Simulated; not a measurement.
# BAs with yttrium replacing B — gradients around a point defect

Defect: yttrium replacing B, neutral cell, 54 atoms; a supercell of BAs (zinc blende type, F-43m) built from an entry of the Crystallography Open Database (COD), with the ions relaxed around the defect (PBE).

Space group F-43m (No. 216); a = 14.3310 Å.

| site | Wyckoff | site symmetry | x | y | z |
| --- | --- | --- | --- | --- | --- |
| Y | 4a | -43m | 0.0000 | 0.0000 | 0.0000 |
| B2 | 48h | ..m | 0.1692 | 0.0011 | 0.1692 |
| B5 | 16e | .3m | 0.3335 | 0.8335 | 0.1665 |
| B9 | 16e | .3m | 0.6666 | 0.6666 | 0.3334 |
| B15 | 24f | 2.mm | 0.5000 | 0.6665 | 0.5000 |
| As28 | 16e | .3m | 0.1014 | 0.8986 | 0.1014 |
| As29 | 24g | 2.mm | 0.2500 | 0.9184 | 0.2500 |
| As33 | 48h | ..m | 0.5832 | 0.7498 | 0.4168 |
| As41 | 16e | .3m | 0.4167 | 0.5833 | 0.4167 |
| As54 | 4c | -43m | 0.7500 | 0.2500 | 0.7500 |

One atom of each set is listed; the run and its k-mesh use a cell of 54 atoms with edges of 10.13, 10.13, 10.13 Å.

All values are calculated (DFT, PBE, plane waves and PAW, scalar-relativistic, 420 eV cutoff, Γ-centred 2×2×2 k-points, Fermi–Dirac smearing 0.01 eV), not measured.

V_zz is the principal component of the electric field gradient with the largest magnitude, η = (V_xx − V_yy)/V_zz and C_Q = eQV_zz/h.

Moments used: Q(75As) = 311.0 mb; Q(11B) = 40.59 mb. A dash for C_Q marks nuclei without such a moment.

Question: List the sites by distance from the defect with their parameters.

Answer: The run is not spin-polarised.

| site | atoms alike | distance (Å) | to the next image (Å) | V_zz (10²¹ V/m²) | η | C_Q (MHz) |
| --- | --- | --- | --- | --- | --- | --- |
| Y | 1 | 0.00 | 10.13 | 0.00 | – | – |
| As28 | 4 | 2.52 | 8.21 | -24.4 | 0.00 | -184 |
| B2 | 12 | 3.43 | 6.70 | -0.31 | 0.81 | -0.301 |
| As33 | 12 | 3.96 | 7.07 | -0.78 | 0.69 | -5.83 |
| B15 | 6 | 4.78 | 7.55 | -0.027 | 0.04 | -0.026 |
| As29 | 6 | 5.20 | 5.20 | 2.13 | 0.24 | 16.0 |
| B9 | 4 | 5.85 | 5.85 | <0.005 | – | ≈0 |
| B5 | 4 | 5.85 | 5.85 | -0.050 | 0.00 | -0.049 |
| As54 | 1 | 6.21 | 6.21 | 0.00 | – | 0 |
| As41 | 4 | 6.21 | 6.21 | -0.70 | 0.00 | -5.24 |

In the pure host every site is cubic and has no gradient, so all of these come from the defect and its images; values under about 0.05 can also be noise of the relaxation.

The impurity has 4 As at 2.52 Å.

The defect repeats with the cell of 54 atoms, so it feels its images. As29, B9, B5, As54 and As41 lie about as near to a second image as to the first, so V_zz and η there (zeros too) aren't those beside a lone defect. The relaxation keeps the site symmetry -43m of the start, so the impurity can't leave its site; a start off the site could end lower. With a gap of 0.9 eV on this mesh, small gradients can still move by 0.1 × 10²¹ V/m² or more as the k-mesh gets denser. The cell keeps the host's lattice, and with the defect in it the PBE pressure is 9 GPa.

A run of the calculation behind this (54 atoms in its input) took 1.8 min (wall time) on 4 threads of Arm Neoverse V1, with a peak memory of 3.6 GiB. Command: `dft run input.yaml --threads 4 --pin off --max-ram 8192MiB --backend cpu --events-out ev --progress --plain --runs-dir out`. The machine was shared, and the program was a development build.
